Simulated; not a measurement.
# LuH3: a single-point run

Aim: the field gradients at the nuclei of LuH3, from a sound single-point run.

Computed with an electronic-structure code (DFT, PBE, plane-wave PAW, default files, scalar-relativistic, unless a step's input says otherwise).

## 1. The system as given

Symmetry: P-3c1, No. 165, trigonal system. Conventional cell: a = 6.095 Å, b = 6.095 Å, c = 6.378 Å, α = 90.00°, β = 90.00°, γ = 120.00°. Around Lu (site symmetry 2) lie 9 H at 2.06 to 2.24 Å. H (site symmetry 1) is surrounded by 7 H at 2.08 to 2.36 Å and 4 Lu at 2.16 to 2.44 Å. H (site symmetry 32) is surrounded by 3 Lu at 2.06 Å. H (site symmetry 3) has 3 Lu at 2.06 Å as nearest neighbours.

As a file:

```cif
data_structure
_symmetry_space_group_name_H-M 'P-3c1'
_symmetry_Int_Tables_number 165
_cell_length_a 6.0948
_cell_length_b 6.0948
_cell_length_c 6.3777
_cell_angle_alpha 90.000
_cell_angle_beta 90.000
_cell_angle_gamma 120.000
_cell_volume 205.17
loop_
_atom_site_label
_atom_site_type_symbol
_atom_site_symmetry_multiplicity
_atom_site_Wyckoff_symbol
_atom_site_fract_x
_atom_site_fract_y
_atom_site_fract_z
_atom_site_occupancy
Lu1 Lu 6 f 0.66239 0.00000 0.25000 1
H1 H 12 g 0.31998 0.96633 0.41054 1
H2 H 2 a 0.00000 0.00000 0.25000 1
H3 H 4 d 0.66667 0.33333 0.31147 1
```

## 2. The run

The input, input.yaml:

```yaml
crystal:
  lattice:
    - [6.0948424347, 0.0, 0.0]
    - [-3.0474212174, 5.2782883805, 0.0]
    - [0.0, 0.0, 6.37774788]
  atoms:
    - { symbol: Lu, position: [0.66238733, 0.0, 0.25] }
    - { symbol: Lu, position: [0.33761267, 0.33761267, 0.25] }
    - { symbol: Lu, position: [0.0, 0.66238733, 0.25] }
    - { symbol: Lu, position: [0.66238733, 0.66238733, 0.75] }
    - { symbol: Lu, position: [0.0, 0.33761267, 0.75] }
    - { symbol: Lu, position: [0.33761267, 0.0, 0.75] }
    - { symbol: H, position: [0.3199835, 0.96632591, 0.41054434] }
    - { symbol: H, position: [0.64634241, 0.6800165, 0.41054434] }
    - { symbol: H, position: [0.03367409, 0.35365759, 0.41054434] }
    - { symbol: H, position: [0.3199835, 0.35365759, 0.91054434] }
    - { symbol: H, position: [0.03367409, 0.6800165, 0.91054434] }
    - { symbol: H, position: [0.64634241, 0.96632591, 0.91054434] }
    - { symbol: H, position: [0.6800165, 0.03367409, 0.58945566] }
    - { symbol: H, position: [0.35365759, 0.3199835, 0.58945566] }
    - { symbol: H, position: [0.96632591, 0.64634241, 0.58945566] }
    - { symbol: H, position: [0.6800165, 0.64634241, 0.08945566] }
    - { symbol: H, position: [0.96632591, 0.3199835, 0.08945566] }
    - { symbol: H, position: [0.35365759, 0.03367409, 0.08945566] }
    - { symbol: H, position: [0.0, 0.0, 0.25] }
    - { symbol: H, position: [0.0, 0.0, 0.75] }
    - { symbol: H, position: [0.6666666667, 0.3333333333, 0.31146899] }
    - { symbol: H, position: [0.6666666667, 0.3333333333, 0.81146899] }
    - { symbol: H, position: [0.3333333333, 0.6666666667, 0.68853101] }
    - { symbol: H, position: [0.3333333333, 0.6666666667, 0.18853101] }
kpoints:
  mp_grid: { grid: [5, 5, 5] }
scf:
  occupations: { method: fixed }
  max_iter: 100
hamiltonian:
  xc: pbe
  pseudopotentials: { kind: paw }
output:
  forces: true
  stress: true
  populations: true
  efg:
    quadrupole_moments_barn: { Lu: 3.49, H: 0.00285783 }
    contact_densities: true
```

On the command line:

```sh
$ dft run input.yaml --threads 1 --pin off --max-ram 2560MiB --backend cpu --events-out ev --progress --plain --runs-dir out
```

Output:

```text
Warning: RAYON_NUM_THREADS=1 ignored (pool sized by the plan → 1); use --threads N
Lu: projections on atomic orbitals take those of the free atom [Kr 4d10] 4f14 5s2 5p6 5d1 6s2, of charge +0.00 (hamiltonian.pseudopotentials.projection_atoms); the dataset's partial waves leave at most 5.1e-5 of an orbital's norm unspanned inside its sphere
Lu: output.efg is read without spin–orbit coupling, which moves field gradients at and beside such atoms by some per cent and up to a factor of two; PAW files take it under magnetization.noncollinear and magnetization.spin_orbit
Engine: dft, aarch64-unknown-linux-gnu
Pseudopotentials: kind: paw
Pseudopotential: Lu, paw, valence charge 25, recommended cutoff 420 eV (normal), Lu.paw
Pseudopotential: H, paw, valence charge 1, recommended cutoff 420 eV (normal), H.paw
Functional definition: PBE
  parameter kappa = 0.804
  parameter beta = 0.06672455060314922
  exchange = pbe_x(kappa = kappa, mu = beta*pi^2/3)
  correlation = pbe_c(beta = beta)
Crystal: 24 atoms, lattice volume = 205.174 Å³
Basis set: ecut = 420 eV, 4011 PW (Γ), exchange–correlation on 90×90×90 points (8 copies of the dense FFT grid, shifted against one another)
Bands: 108, of which v1, the nominal top of the filled ones, is band 84 counted from 1 (83 counted from 0)
Symmetry: 12 space group operations
Space group: P-3c1 (ITA 165), of the structure as read, at distance tolerance 5.9e-5 Å
k-points: 19 of 125
Non-local potential: Lu, projectors of the file, l = 0: 3, l = 1: 2, l = 2: 2, l = 3: 3
Non-local potential: H, projectors of the file, l = 0: 2, l = 1: 1
PAW form: soft (Blöchl's): semilocal exchange-correlation on the pseudo side does not see the compensation charge
PAW one-centre angular grid: Lu, 590 points (default); XC on 64 Gauss nodes
PAW one-centre angular grid: H, 110 points (default); XC on 64 Gauss nodes
Initial density: superposition of atomic densities (neutral atoms: chi_scale 0, normalization atom), corrected by the library's trained network
Initial wavefunctions: pseudopotential atomic-orbital guess
Functional: x = pbe(κ = 0.804, μ = 0.2195149727645171), c = pbe(β = 0.06672455060314922)
SCF iter   1: F=—  HF=-88694.048664 eV  |F-HF|=—  |Δ(HF+E_count)|=         —  Δρ=4.02e-3  dr2=3.24e-2  ethr=1.77e-3  ⟨swp⟩=5.0  Hψ=7273  notcnv=0  defer=352
preconditioner: auto → Resta (q_TF=auto, 2.639 Å⁻¹)  ε∞=6.4  [insulator: Δε(μ)=0.166 eV  Ē_g=13.949 eV  n_scr=70 (ndim 8)  ℏωp=32.4 eV  f_vac=0.000  ε∞_Penn≈6.4]
SCF iter   2: F=—  HF=-88694.028809 eV  |F-HF|=—  |Δ(HF+E_count)|=   1.99e-2  Δρ=2.30e-3  dr2=1.21e-2  ethr=1.93e-5  ⟨swp⟩=3.0  Hψ=5644  notcnv=0  defer=414
SCF iter   3: F=—  HF=-88694.028819 eV  |F-HF|=—  |Δ(HF+E_count)|=   9.67e-6  Δρ=1.35e-3  dr2=3.06e-3  ethr=7.21e-6  ⟨swp⟩=3.5  Hψ=4477  notcnv=0  defer=414
SCF iter   4: F=—  HF=-88694.024934 eV  |F-HF|=—  |Δ(HF+E_count)|=   3.89e-3  Δρ=4.49e-4  dr2=2.69e-4  ethr=1.82e-6  ⟨swp⟩=3.0  Hψ=4818  notcnv=0  defer=414
SCF iter   5: F=—  HF=-88694.024968 eV  |F-HF|=—  |Δ(HF+E_count)|=   3.42e-5  Δρ=1.26e-4  dr2=2.26e-5  ethr=1.60e-7  ⟨swp⟩=2.1  Hψ=3206  notcnv=0  defer=414
SCF iter   6: F=—  HF=-88694.025086 eV  |F-HF|=—  |Δ(HF+E_count)|=   1.18e-4  Δρ=4.65e-5  dr2=2.61e-6  ethr=1.35e-8  ⟨swp⟩=2.0  Hψ=3016  notcnv=0  defer=375
SCF iter   7: F=—  HF=-88694.025087 eV  |F-HF|=—  |Δ(HF+E_count)|=   9.16e-7  Δρ=8.66e-6  dr2=1.73e-7  ethr=1.55e-9  ⟨swp⟩=2.5  Hψ=3337  notcnv=0  defer=374
SCF iter   8: F=-88694.025087 eV  HF=-88694.025087 eV  |F-HF|=3.26e-9  |Δ(HF+E_count)|=   5.24e-8  Δρ=3.01e-6  dr2=2.13e-8  ethr=5.95e-11  ⟨swp⟩=15.7  Hψ=16091  notcnv=0
SCF 1 converged in 8 iterations: F = -88694.025087 eV  dr2 = 2.13e-8
SCF converged after 8 iterations
Free energy (F): -88694.025087 eV
Harris-Foulkes:  -88694.025087 eV  (|F-HF|=3.26e-9)
Internal energy: -88694.025087 eV  (E = F + TS)
E sigma→0 (E₀):  -88694.025087 eV
Fermi energy:    12.255739 eV
--- Per-component energies (eV) ---
  E_band       = -110.235160
  E_kinetic    = 2780.009319
  E_local      = -41468.730678  (includes V_loc(G=0)·N_el)
  E_nonlocal   = 3471.796417
  E_hartree    = 17386.893184
  E_xc         = -1486.640063
  E_vxc        = -1780.080684  (∫ρ·V_xc dr)
  E_paw        = -44248.724072  (= ΣΔE_a)
  E_vpaw       = 2113.016583  (= ΣTr[D̂ρ^β])
  E_aug_tail   = -0.021825  (compensation charges beyond the density's cutoff)
  E_ewald      = -25128.607368
  E_smearing   = -0.000000  (= −TS)
  E_closure    = -0.000000  (closes the sum)
  Σ components = -88694.025087   (vs F -88694.025087, Δ=0.00e0)
--- Forces (eV/Å), atoms counted from 1 ---
  atom   1  Lu     0.01005710     0.00000000     0.00000000
  atom   2  Lu    -0.00502855    -0.00870970     0.00000000
  atom   3  Lu    -0.00502855     0.00870970    -0.00000000
  atom   4  Lu     0.00502855     0.00870970     0.00000000
  atom   5  Lu     0.00502855    -0.00870970     0.00000000
  atom   6  Lu    -0.01005710    -0.00000000    -0.00000000
  atom   7  H      0.01263578     0.03311864    -0.03673876
  atom   8  H      0.02236369    -0.02750223    -0.03673876
  atom   9  H     -0.03499948    -0.00561641    -0.03673876
  atom  10  H      0.03499948    -0.00561641    -0.03673876
  atom  11  H     -0.02236369    -0.02750223    -0.03673876
  atom  12  H     -0.01263578     0.03311864    -0.03673876
  atom  13  H     -0.01263578    -0.03311864     0.03673876
  atom  14  H     -0.02236369     0.02750223     0.03673876
  atom  15  H      0.03499948     0.00561641     0.03673876
  atom  16  H     -0.03499948     0.00561641     0.03673876
  atom  17  H      0.02236369     0.02750223     0.03673876
  atom  18  H      0.01263578    -0.03311864     0.03673876
  atom  19  H     -0.00000000     0.00000000     0.00000000
  atom  20  H      0.00000000    -0.00000000     0.00000000
  atom  21  H      0.00000000    -0.00000000     0.04485529
  atom  22  H      0.00000000    -0.00000000     0.04485529
  atom  23  H     -0.00000000     0.00000000    -0.04485529
  atom  24  H     -0.00000000     0.00000000    -0.04485529
  max |Σ_I F_I| component: 1.39e-17 eV/Å
--- Stress (GPa, compression-positive) ---
        1.613729      -0.000000      -0.000000
       -0.000000       1.613729      -0.000000
       -0.000000      -0.000000       1.386912
  P = ⅓ Tr σ = 1.5381 GPa (15.381 kbar)
--- PAW observables at the nuclei: V_zz in 10²¹ V/m², potentials from the cell's mean, atoms counted from 1 ---
  atom   1  Lu V_zz =    +9.025117   η = 0.2255   by run symmetry: allowed   C_q = +761.6100 MHz
            electrostatic potential = -13867.857145 V   contact ρ = 6964824.603400 e/Å³
  atom   2  Lu V_zz =    +9.025117   η = 0.2255   by run symmetry: allowed   C_q = +761.6100 MHz
            electrostatic potential = -13867.857145 V   contact ρ = 6964824.603418 e/Å³
  atom   3  Lu V_zz =    +9.025117   η = 0.2255   by run symmetry: allowed   C_q = +761.6100 MHz
            electrostatic potential = -13867.857145 V   contact ρ = 6964824.603418 e/Å³
  atom   4  Lu V_zz =    +9.025117   η = 0.2255   by run symmetry: allowed   C_q = +761.6100 MHz
            electrostatic potential = -13867.857145 V   contact ρ = 6964824.603418 e/Å³
  atom   5  Lu V_zz =    +9.025117   η = 0.2255   by run symmetry: allowed   C_q = +761.6100 MHz
            electrostatic potential = -13867.857145 V   contact ρ = 6964824.603418 e/Å³
  atom   6  Lu V_zz =    +9.025117   η = 0.2255   by run symmetry: allowed   C_q = +761.6100 MHz
            electrostatic potential = -13867.857145 V   contact ρ = 6964824.603400 e/Å³
  atom   7  H  V_zz =    -0.264053   η = 0.8485   by run symmetry: allowed   C_q = -0.0182 MHz
            electrostatic potential = -47.827441 V   contact ρ = 2.899018 e/Å³
  atom   8  H  V_zz =    -0.264053   η = 0.8485   by run symmetry: allowed   C_q = -0.0182 MHz
            electrostatic potential = -47.827441 V   contact ρ = 2.899018 e/Å³
  atom   9  H  V_zz =    -0.264053   η = 0.8485   by run symmetry: allowed   C_q = -0.0182 MHz
            electrostatic potential = -47.827441 V   contact ρ = 2.899018 e/Å³
  atom  10  H  V_zz =    -0.264053   η = 0.8485   by run symmetry: allowed   C_q = -0.0182 MHz
            electrostatic potential = -47.827441 V   contact ρ = 2.899018 e/Å³
  atom  11  H  V_zz =    -0.264053   η = 0.8485   by run symmetry: allowed   C_q = -0.0182 MHz
            electrostatic potential = -47.827441 V   contact ρ = 2.899018 e/Å³
  atom  12  H  V_zz =    -0.264053   η = 0.8485   by run symmetry: allowed   C_q = -0.0182 MHz
            electrostatic potential = -47.827441 V   contact ρ = 2.899018 e/Å³
  atom  13  H  V_zz =    -0.264053   η = 0.8485   by run symmetry: allowed   C_q = -0.0182 MHz
            electrostatic potential = -47.827441 V   contact ρ = 2.899018 e/Å³
  atom  14  H  V_zz =    -0.264053   η = 0.8485   by run symmetry: allowed   C_q = -0.0182 MHz
            electrostatic potential = -47.827441 V   contact ρ = 2.899018 e/Å³
  atom  15  H  V_zz =    -0.264053   η = 0.8485   by run symmetry: allowed   C_q = -0.0182 MHz
            electrostatic potential = -47.827441 V   contact ρ = 2.899018 e/Å³
  atom  16  H  V_zz =    -0.264053   η = 0.8485   by run symmetry: allowed   C_q = -0.0182 MHz
            electrostatic potential = -47.827441 V   contact ρ = 2.899018 e/Å³
  atom  17  H  V_zz =    -0.264053   η = 0.8485   by run symmetry: allowed   C_q = -0.0182 MHz
            electrostatic potential = -47.827441 V   contact ρ = 2.899018 e/Å³
  atom  18  H  V_zz =    -0.264053   η = 0.8485   by run symmetry: allowed   C_q = -0.0182 MHz
            electrostatic potential = -47.827441 V   contact ρ = 2.899018 e/Å³
  atom  19  H  V_zz =    -0.684749   η = 0.0000   by run symmetry: allowed   C_q = -0.0473 MHz
            electrostatic potential = -48.272305 V   contact ρ = 3.086899 e/Å³
  atom  20  H  V_zz =    -0.684749   η = 0.0000   by run symmetry: allowed   C_q = -0.0473 MHz
            electrostatic potential = -48.272305 V   contact ρ = 3.086899 e/Å³
  atom  21  H  V_zz =    -0.637544   η = 0.0000   by run symmetry: allowed   C_q = -0.0441 MHz
            electrostatic potential = -48.193649 V   contact ρ = 3.069507 e/Å³
  atom  22  H  V_zz =    -0.637544   η = 0.0000   by run symmetry: allowed   C_q = -0.0441 MHz
            electrostatic potential = -48.193649 V   contact ρ = 3.069507 e/Å³
  atom  23  H  V_zz =    -0.637544   η = 0.0000   by run symmetry: allowed   C_q = -0.0441 MHz
            electrostatic potential = -48.193649 V   contact ρ = 3.069507 e/Å³
  atom  24  H  V_zz =    -0.637544   η = 0.0000   by run symmetry: allowed   C_q = -0.0441 MHz
            electrostatic potential = -48.193649 V   contact ρ = 3.069507 e/Å³
--- Band table (eV; the first three rows and the last of 19) ---
  k-point 0: bands = ["-43.5523", "-43.5430", "-43.5282", "-43.5282", "-43.5277", "-43.5277", "-14.4736", "-14.4214", "-14.3926", "-14.3601", "-14.3597", "-14.3597", "-14.3596", "-14.3596", "-14.3359", "-14.2749", "-14.2749", "-14.2620", "-14.2620", "-14.1946", "-14.1051", "-14.1051", "-14.0810", "-14.0810", "2.7093", "5.1045", "6.9226", "6.9226", "6.9969", "6.9969", "7.2180", "7.4109", "7.4156", "7.4264", "7.4589", "7.4937", "7.4937", "7.5028", "7.5028", "7.5383", "7.5710", "7.6242", "7.6533", "7.6533", "7.6547", "7.6547", "7.6720", "7.6727", "7.6728", "7.6728", "7.6740", "7.6740", "7.6754", "7.6754", "7.6834", "7.6834", "7.6848", "7.6848", "7.6874", "7.6912", "7.6985", "7.6985", "7.7021", "7.7021", "7.7088", "7.7088", "7.7152", "7.7152", "7.7153", "7.7153", "7.7320", "7.7452", "7.7470", "7.8729", "7.8873", "8.7093", "9.0827", "9.1556", "9.1556", "9.1769", "9.1769", "10.2392", "10.4722", "11.9268", "12.7325", "14.1355", "14.1355", "14.2362", "14.4619", "14.4619", "15.4160", "15.4574", "15.4574", "15.4594", "15.4594", "16.0186", "16.0186", "16.6057", "17.0002", "17.0002", "17.0464", "17.0464", "17.3170", "17.6863", "17.6863", "18.8382", "18.8546", "18.9467"]
[... 3 lines left out ...]
--- Löwdin populations: 24 sites ---
  site symbol       q [e]
     0     Lu     24.5275
     1     Lu     24.5275
     2     Lu     24.5275
     3     Lu     24.5275
     4     Lu     24.5275
     5     Lu     24.5275
     6      H      1.1504
     7      H      1.1504
     8      H      1.1504
     9      H      1.1504
    10      H      1.1504
    11      H      1.1504
    12      H      1.1504
    13      H      1.1504
    14      H      1.1504
    15      H      1.1504
    16      H      1.1504
    17      H      1.1504
    18      H      1.1673
    19      H      1.1673
    20      H      1.1460
    21      H      1.1460
    22      H      1.1460
    23      H      1.1460
  spilling = 0.000669 (of n_electrons = 168.000000)
```

It took 51 s on 1 thread of Arm Neoverse V1, shared host; peak memory 0.69 GiB.

## 3. Can this be trusted?

This run ends as converged, with warnings (gradients without spin orbit). Convergence says nothing about whether the input makes sense.

Fixed occupations are right only where a gap separates filled from empty bands at every k-point. This system has one (0.17 eV on the mesh), so they are sound here.

The occupations need no remedy; a run with other occupations serves as a check.

## 4. A check with that setting changed

Besides the cure, the input differs in scf.max_iter, output requests.

input.yaml: that of step 2 with these lines changed.

```diff
@@ -33,4 +33,3 @@
 scf:
-  occupations: { method: fixed }
-  max_iter: 100
+  occupations: { method: fermi_dirac, width: 0.02 }
 hamiltonian:
@@ -45 +44,5 @@
     contact_densities: true
+  write_density: true
+  write_potential: true
+  elf: true
+  volumetric_format: npy
```

On the command line:

```sh
$ dft run input.yaml --threads 1 --pin off --max-ram 2560MiB --backend cpu --events-out ev --progress --plain --runs-dir out
```

Excerpt of the output:

```text
[...]
Basis set: ecut = 420 eV, 4011 PW (Γ), exchange–correlation on 90×90×90 points (8 copies of the dense FFT grid, shifted against one another)
[...]
k-points: 19 of 125
[...]
SCF iter   1: F=—  HF=-88694.048687 eV  |F-HF|=—  |Δ(HF+E_count)|=         —  Δρ=4.02e-3  dr2=3.25e-2  ethr=1.77e-3  ⟨swp⟩=6.2  Hψ=9080  notcnv=0  defer=48
preconditioner: auto → Resta (q_TF=auto, 2.639 Å⁻¹)  ε∞=6.4  [insulator: Δε(μ)=0.166 eV  Ē_g=13.947 eV  σ=0.020 eV  W_gap=0.97  n_scr=70 (ndim 8)  ℏωp=32.4 eV  f_vac=0.000  D(μ)=0.06/eV (n_scr^D=0)  ε∞_Penn≈6.4]
SCF iter   2: F=—  HF=-88694.028844 eV  |F-HF|=—  |Δ(HF+E_count)|=   1.98e-2  Δρ=2.30e-3  dr2=1.21e-2  ethr=1.93e-5  ⟨swp⟩=3.0  Hψ=5784  notcnv=0  defer=344
[...]
SCF iter   7: F=—  HF=-88694.025110 eV  |F-HF|=—  |Δ(HF+E_count)|=   9.13e-7  Δρ=8.59e-6  dr2=1.70e-7  ethr=1.54e-9  ⟨swp⟩=2.4  Hψ=3321  notcnv=0  defer=344
SCF iter   8: F=-88694.025110 eV  HF=-88694.025110 eV  |F-HF|=3.35e-9  |Δ(HF+E_count)|=   5.17e-8  Δρ=3.00e-6  dr2=2.11e-8  ethr=5.95e-11  ⟨swp⟩=19.1  Hψ=24664  notcnv=0
[...]
SCF converged after 8 iterations
Free energy (F): -88694.025110 eV
[...]
E sigma→0 (E₀):  -88694.025044 eV
[...]
Fermi energy:    12.337516 eV
[...]
  P = ⅓ Tr σ = 1.5389 GPa (15.389 kbar)
[...]
```

Run time: 59 s. Hardware: 1 thread of Arm Neoverse V1, shared host; peak memory 0.67 GiB.

The printed gradients, by site:

```tsv
site	atoms	first shell	V_zz (10²¹ V/m²)	η	C_Q (MHz)
Lu	1, 2, 3, 4, …	11 H at 2.06–2.44 Å	9.03	0.23	762 (¹⁷⁵Lu)
H7	7, 8, 9, 10, …	2 H at 2.08–2.27 Å, 4 Lu at 2.16–2.44 Å	-0.26	0.85	-0.018 (²H)
H19	19, 20	3 Lu at 2.06 Å	-0.68	0.00	-0.047 (²H)
H21	21, 22, 23, 24	3 Lu at 2.06 Å	-0.64	0.00	-0.044 (²H)
```

Conventions: |V_zz| ≥ |V_yy| ≥ |V_xx|, η = (V_xx − V_yy)/V_zz, C_Q = eQV_zz/h. Nuclear quadrupole moments: year-2017 set (Pyykkö).

```tsv
run	ending	energy change	pressure (GPa)	gap (eV)	force (eV/Å)	cycles	time
first try	converged	0.0 meV/atom (σ→0)	1.5	0.17	0.05	8	51 s
second try	converged	0	1.5	0.17	0.05	8	59 s
```

## 5. Outcome

```
                           quantity                                     value
                          first try                   converged, 8 SCF cycles
                 setting under test  occupations.method fixed, width left out
                         second try                   converged, 8 SCF cycles
energy (zero set by the potentials)                            -88694.0251 eV
                           pressure                                  1.54 GPa
                    gap on the mesh                                   0.17 eV
                      largest force                                0.051 eV/Å
               largest V_zz in size                    9.03 × 10²¹ V/m² at Lu
```

In words: Both runs end at the same energy: the doubtful setting did not spoil the result here. The largest force in the second run is 0.051 eV/Å, so the atoms are not at their relaxed places.
